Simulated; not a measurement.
# CaSe under strains and displacements

These are results of DFT PBEsol, scalar-relativistic, plane waves, PAW, not measurements.

Cutoff 420 eV; k points 8×8×8 on the computed 2-atom cell (Γ-centred); Gaussian smearing, width 0.02 eV; no spin polarisation.

Reference cell:

```xyz
2
Lattice="0.0000 2.9560 2.9560 2.9560 0.0000 2.9560 2.9560 2.9560 0.0000" Properties=species:S:1:pos:R:3 pbc="T T T"
Ca    0.0000    0.0000    0.0000
Se    2.9560    2.9560    2.9560
```

Each variant moves atoms of this cell by the vectors given, if any (Å), and then applies a symmetric strain (tensor components, Cartesian axes). The reference cell isn't relaxed at this level. Energies are per atom at zero smearing, counted from the lowest variant. Pressure is positive in compression.

1. strain (xx yy zz yz xz xy, %) 1.43 -3.35 -3.35 6.00 -0.57 0.57
2. no strain; moves: Ca1 (-0.001, -0.092, 0.205)
3. strain (xx yy zz yz xz xy, %) -0.20 -0.26 -0.16 -0.29 -0.21 -0.50; moves: Ca1 (-0.088, -0.057, 0.227); Se2 (0.088, 0.057, -0.227)
4. strain (xx yy zz yz xz xy, %) -1.58 -1.58 -1.58 0.00 0.00 0.00
5. strain (xx yy zz yz xz xy, %) 3.96 3.96 3.96 0.00 0.00 0.00
6. strain (xx yy zz yz xz xy, %) 1.71 1.71 1.71 0.00 0.00 0.00
7. no strain; moves: Ca1 (-0.010, -0.202, -0.316)

```tsv
result	ΔE (meV/atom)	P (GPa)	largest force (eV/Å)	gap on mesh (eV)
A	232.0	4.05	2.31	2.46
B	38.3	-0.20	0.73	2.06
C	68.9	-5.42	0.00	2.18
D	0.0	1.41	0.00	1.81
E	18.1	-3.27	0.00	2.05
F	52.3	2.17	0.00	1.26
G	112.0	1.42	1.31	2.31
```

**Question.** Which variant gave which result?

**Answer.** A is 3, B is 2, C is 5, D is 4, E is 6, F is 1, G is 7.

Cost: 7 timed runs behind this (PBEsol single point; inputs of 2 atoms) took 2.6 to 41 s of wall time each (median 13 s), on one thread (processor not recorded). The program was a development build.
